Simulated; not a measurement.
A run of the program is set up as follows.

File input.yaml:

```yaml
crystal:
  lattice:
    - [0.0, 2.8304, 2.8304]
    - [2.8304, 0.0, 2.8304]
    - [2.8304, 2.8304, 0.0]
  atoms:
    - { symbol: As, position: [0.75, 0.75, 0.75] }
    - { symbol: Al, position: [0.0, 0.0, 0.0] }
hamiltonian:
  xc: pbesol
  pseudopotentials: { kind: paw }
kpoints:
  mp_grid: { grid: [8, 8, 8] }
  band_path:
    path:
      - [[0.0, 0.0, 0.0], [0.5, 0.0, 0.5], [0.5, 0.25, 0.75], [0.375, 0.375, 0.75], [0.0, 0.0, 0.0], [0.5, 0.5, 0.5], [0.625, 0.25, 0.625], [0.5, 0.25, 0.75], [0.5, 0.5, 0.5], [0.375, 0.375, 0.75]]
      - [[0.625, 0.25, 0.625], [0.5, 0.0, 0.5]]
    npoints: 14
scf:
  occupations: { method: fermi_dirac, width: 0.05 }
  n_extra_bands: 6
output:
  forces: true
  stress: true
  eigenvalues: true
  fatbands: false
```

Potentials or basis: built-in PAW.

The run is started by

```bash
$ dft run input.yaml --threads 2 --pin off --max-ram 5632MiB --backend cpu --events-out ev --progress --plain --runs-dir out
```

**Question.** Predict the pressure.

**Answer.** 0.5 GPa.

**Question.** What does it give for the band gap along the path?

**Answer.** 1.33 eV, indirect (least direct gap 1.96 eV).

**Question.** What does it give for the band gap on the k mesh?

**Answer.** 1.33 eV, indirect (least direct gap 1.96 eV).

Levels at the corners of the path, in eV from the valence-band top:
```csv
point,band 6,band 7,band 8,band 9,band 10,band 11,band 12,band 13
Γ,-11.89,0.00,0.00,0.00,1.96,4.27,4.27,4.27
X,-9.92,-5.43,-2.18,-2.18,1.33,2.23,10.27,10.27
W,-9.89,-5.08,-3.21,-2.85,4.24,5.62,5.65,5.98
K,-9.95,-5.17,-3.44,-1.81,2.15,4.91,8.14,8.26
Γ,-11.89,0.00,0.00,0.00,1.96,4.27,4.27,4.27
L,-10.47,-5.59,-0.82,-0.82,2.08,4.64,4.64,7.59
U,-9.95,-5.17,-3.44,-1.81,2.15,4.91,8.14,8.26
W,-9.89,-5.08,-3.21,-2.85,4.24,5.62,5.65,5.98
L,-10.47,-5.59,-0.82,-0.82,2.08,4.64,4.64,7.59
K,-9.95,-5.17,-3.44,-1.81,2.15,4.91,8.14,8.26
U,-9.95,-5.17,-3.44,-1.81,2.15,4.91,8.14,8.26
X,-9.92,-5.43,-2.18,-2.18,1.33,2.23,10.27,10.27
```

Caveat: the PAW data sets come from PBE, with cores solved anew for the run's functional, which leaves a small shift of forces and pressure. PBEsol gaps usually lie below the measured ones, often by a third to a half.

Time and hardware: the PBEsol band structure behind this (2 atoms in its input) needed 9.4 s of wall time on 2 threads of Intel Xeon at 2.5 GHz (Skylake/Cascade Lake), with a peak memory of 0.33 GiB. The host was shared, so the time is rough. The program was a development build.
